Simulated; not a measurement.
Crystal: CdS.

```
Cd S
1.0
     4.26117    0.00000    0.00000
    -2.13058    3.69028    0.00000
     0.00000    0.00000    5.80417
Cd S
1 1
Direct
  0.00000 0.00000 0.44269
  0.66667 0.33333 0.43431
```

Measurements of this composition are mostly on another form, of space group No. 186.

* Program: an electronic-structure code
* Task: relaxation of cell and atoms
* Functional: PBE
* Dispersion: D4
* Potentials or basis: built-in PAW
* Cutoff: 420 eV (not typed: the program's choice for these potentials)
* k mesh: 7 × 7 × 5
* Occupations: fermi-dirac, width 0.05 eV
* Spin: no spin polarisation

At the start: volume 45.64 Å³/atom.

Task: Where does the relaxation end?

Result: It ends after 15 steps and the volume is 28.10 Å³/atom (-38.4 %); space group P3m1 (No. 156, to 0.05 Å).

The path:
| step | energy change (eV) | largest force (eV/Å) | volume (Å³) |
| --- | --- | --- | --- |
| 1 | 0.0000 | 0.0054 | 91.27 |
| 2 | -0.0072 | 0.0001 | 89.10 |
| 3 | -0.0112 | 0.0036 | 86.85 |
| 4 | -0.0224 | 0.0088 | 81.79 |
| 5 | -0.0365 | 0.0132 | 77.19 |
| 6 | -0.0537 | 0.0176 | 72.81 |
| 7 | -0.0745 | 0.0186 | 69.11 |
| 8 | -0.0881 | 0.0261 | 64.88 |
| 9 | -0.0953 | 0.0616 | 62.84 |
| 10 | -0.1051 | 0.0699 | 61.46 |
| 11 | -0.1088 | 0.0661 | 61.36 |
| 12 | -0.1198 | 0.0604 | 59.12 |
| 13 | -0.1239 | 0.0155 | 57.25 |
| 14 | -0.1246 | 0.0036 | 56.20 |
| 15 | -0.1223 | 0.0034 | 56.20 |

Final structure:
```yaml
crystal:
  lattice:
    - [4.10559, 0.00000, 0.00000]
    - [-2.05279, 3.55554, 0.00000]
    - [0.00000, 0.00000, 3.85016]
  atoms:
    - { symbol: Cd, position: [0.00000, 0.00000, 0.52690] }
    - { symbol: S, position: [0.66667, 0.33333, 0.35010] }
```

Caveat: the volume moved by over 15 %; the plane-wave basis is chosen anew once the cell has moved, so the energies of steps on either side of that aren't comparable.

Cost: the PBE+D4 cell relaxation behind this (2 atoms in its input) needed 43 s of wall time on 2 threads of Arm Neoverse V2, with a peak memory of 0.39 GiB. Launch command: `dft run input.yaml --threads 2 --pin off --max-ram 5632MiB --backend cpu --events-out ev --progress --plain --runs-dir out`. The host was shared with other jobs. The program was a development build.
